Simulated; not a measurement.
**PtSe2: a single-point run**

Wanted: a converged single-point run for PtSe2, and a check of what comes out. The structure is shown as the input types it.

The COD entry's cell or inner coordinates are ideal or old and differ from later refinements, so a difference from it is no clean test against experiment.

Program: an electronic-structure code. Level of theory: density functional or hybrid calculation with the settings of its input, plane waves (as first typed). These are calculated values, not measurements.

1 further run of the same task is left out (it didn't finish).

### Step 1. Starting point

It takes space group P-3m1 (No. 164, trigonal). The conventional cell has a = 3.729 Å, b = 3.729 Å, c = 5.277 Å, α = 90.00°, β = 90.00°, γ = 120.00°. Pt (site symmetry -3m) is surrounded by 6 Se at 2.51 Å. Se (site symmetry 3m) is surrounded by 3 Pt at 2.51 Å.

Structure file:

```cif
data_structure
_symmetry_space_group_name_H-M 'P-3m1'
_symmetry_Int_Tables_number 164
_cell_length_a 3.7287
_cell_length_b 3.7287
_cell_length_c 5.2770
_cell_angle_alpha 90.000
_cell_angle_beta 90.000
_cell_angle_gamma 120.000
_cell_volume 63.54
loop_
_atom_site_label
_atom_site_type_symbol
_atom_site_symmetry_multiplicity
_atom_site_Wyckoff_symbol
_atom_site_fract_x
_atom_site_fract_y
_atom_site_fract_z
_atom_site_occupancy
Pt1 Pt 1 a 0.00000 0.00000 0.00000 1
Se1 Se 2 d 0.33333 0.66667 0.24622 1
```

### Step 2. Running it

Contents of input.yaml:

```yaml
crystal:
  lattice:
    - [3.7286599689, 0.0, 0.0]
    - [-1.8643299844, 3.2291142551, 0.0]
    - [0.0, 0.0, 5.2770333368]
  atoms:
    - { symbol: Pt, position: [0.0, 0.0, 0.0] }
    - { symbol: Se, position: [0.3333333333, 0.6666666667, 0.2462223103] }
    - { symbol: Se, position: [0.6666666667, 0.3333333333, 0.7537776897] }
kpoints:
  mp_grid: { grid: [6, 6, 4] }
hamiltonian:
  xc: pbe
scf:
  occupations: { method: fermi_dirac, width: 0.02 }
  n_extra_bands: 4
  max_iter: 75
output:
  forces: true
  stress: true
  eigenvalues: true
basis:
  ecutwfc: 40
```

The run is started by

```console
> dft run input.yaml --threads 4 --pin off --max-ram 3686MiB --backend cpu --events-out ev --progress --plain --runs-dir out
```

Q: Will this input give a usable result? If not, why, and what should change?

The program finished normally, with warnings (cutoff below recommended). It gives a pressure of -6173 GPa and a largest force of 114.8 eV/Å, which is large.

The suspect setting: basis.ecutwfc is 40. The basis cutoff is far too low: the plane waves can't represent the orbitals near the cores. The potentials' recommended cutoff is 420 eV.

To check: delete basis.ecutwfc (the default then holds).

Cost: of two timed runs behind this (inputs of 3 atoms), the shorter took 1.1 s of wall time and the longer 2 s, on 4 threads (processor not recorded). Among them: PBE single point, 2 s. The program was a development build.
